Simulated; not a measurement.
Ba2CoWO6:

```
W Ba Co O
1.0
     0.00000    4.05399    4.05399
     4.05399    0.00000    4.05399
     4.05399    4.05399    0.00000
W Ba Co O
1 2 1 6
Direct
  0.50000 0.50000 0.50000
  0.75000 0.75000 0.75000
  0.25000 0.25000 0.25000
  0.00000 0.00000 0.00000
  0.73750 0.73750 0.26250
  0.26250 0.26250 0.73750
  0.73750 0.26250 0.73750
  0.26250 0.73750 0.73750
  0.26250 0.73750 0.26250
  0.73750 0.26250 0.26250
```

Base run:

| Property | Result |
| --- | --- |
| Program | unnamed code |
| Functional | PBE |
| Potentials or basis | built-in PAW |
| Cutoff | 420 eV (not typed: the program's choice for these potentials) |
| k mesh | 5 × 5 × 5 |
| Occupations | fermi-dirac, width 0.05 eV |
| Spin | collinear spin, ferromagnetic start |
| Starting moments | [0.0, 0.0, 0.0, 1.5, 0.0, 0.0, 0.0, 0.0, 0.0, 0.0] μB |
| Fixed moment | 1.5 μB |

Its results: pressure 1.4 GPa; site moments W +0.00; Ba -0.00; Co +1.43; O +0.01 μB; largest force 0.835 eV/Å.

The run is repeated on the same cell with these changes: fixed moment from 1.5 μB to 4 μB; moments at the start from [0.0, 0.0, 0.0, 1.5, 0.0, 0.0, 0.0, 0.0, to [0.0, 0.0, 0.0, 4.0, 0.0, 0.0, 0.0, 0.0,. What comes out?

Pressure 4.6 GPa; site moments W +0.20; Ba +0.00; Co +2.73; O +0.11 μB; largest force 1.482 eV/Å.

Caveats: the total moment is fixed, so each spin has its own Fermi level; a cell with one magnetic atom can't hold antiferromagnetic order, which such compounds often take; the thresholds are loose for stress; forces of over 1 eV/Å show positions far from the minimum, so gaps and moduli don't describe the material at rest (some runs).

Run times: of two timed runs behind this (PBE single point; inputs of 10 atoms), the shorter took 4.3 s of wall time and the longer 4.9 s, on 4 threads of Arm Neoverse V2. Launch command: `dft run input.yaml --threads 4 --pin off --max-ram 11264MiB --backend cpu --events-out ev --progress --plain --runs-dir out`. The hosts were shared, and the program was a development build.
